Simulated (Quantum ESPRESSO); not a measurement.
KNbO3:

```
CELL_PARAMETERS angstrom
3.99600 0.00000 0.00000
0.00000 3.99600 0.00000
0.00000 0.00000 4.06300
ATOMIC_POSITIONS crystal
Nb 0.50000 0.50000 0.50000
K 0.00000 0.00000 0.01800
O 0.00000 0.50000 0.54000
O 0.50000 0.00000 0.54000
O 0.50000 0.50000 0.04400
```

Measurements of this composition are mostly on another form, of space group No. 38.

```yaml
Program: Quantum ESPRESSO 7.5
Task: phonons
Functional: PBE
Potentials_or_basis: SG15 PBE 1.2
Cutoff: 952 eV
Density_cutoff: 3810 eV
k_mesh: 4 × 4 × 4, shifted
Occupations: fermi-dirac, width 0.05 eV
Spin: no spin polarisation
Mixing_beta: 0.5
Most_SCF_iterations: 120
SCF_threshold: 1e-09 Ry
```

The first run showed a gap, so the response started from a second, tighter run with fixed occupations.

Where do the zone-centre optical modes lie?

E at 104i cm⁻¹ (IR and Raman); A1 at 182 cm⁻¹ (IR and Raman); E at 189 cm⁻¹ (IR and Raman); B1 at 260 cm⁻¹ (Raman); A1 at 271 cm⁻¹ (IR and Raman); E at 302 cm⁻¹ (IR and Raman); E at 488 cm⁻¹ (IR and Raman); A1 at 566 cm⁻¹ (IR and Raman). Polar modes are given without the macroscopic field (transverse values). Imaginary frequencies mark an instability of this cell.

Optical modes at Γ, degenerate ones joined, polar ones without the macroscopic field:
```csv
cm⁻¹,components,symmetry,active in,"IR intensity, summed ((D/Å)²/amu)"
104i,2,E,IR and Raman,156.11
182,1,A1,IR and Raman,0.93
189,2,E,IR and Raman,7.85
260,1,B1,Raman,0.00
271,1,A1,IR and Raman,31.21
302,2,E,IR and Raman,0.14
488,2,E,IR and Raman,35.72
566,1,A1,IR and Raman,29.60
```

Caveat: some modes are imaginary; before the sum rule the acoustic modes lie tens of cm⁻¹ from zero, a sign that the density grid also shifts the optical modes.

Time and hardware: the PBE phonon run behind this took 9.1 min on one thread of Intel Xeon Platinum 8488C (Sapphire Rapids). The host was shared with other jobs, which can slow a run.
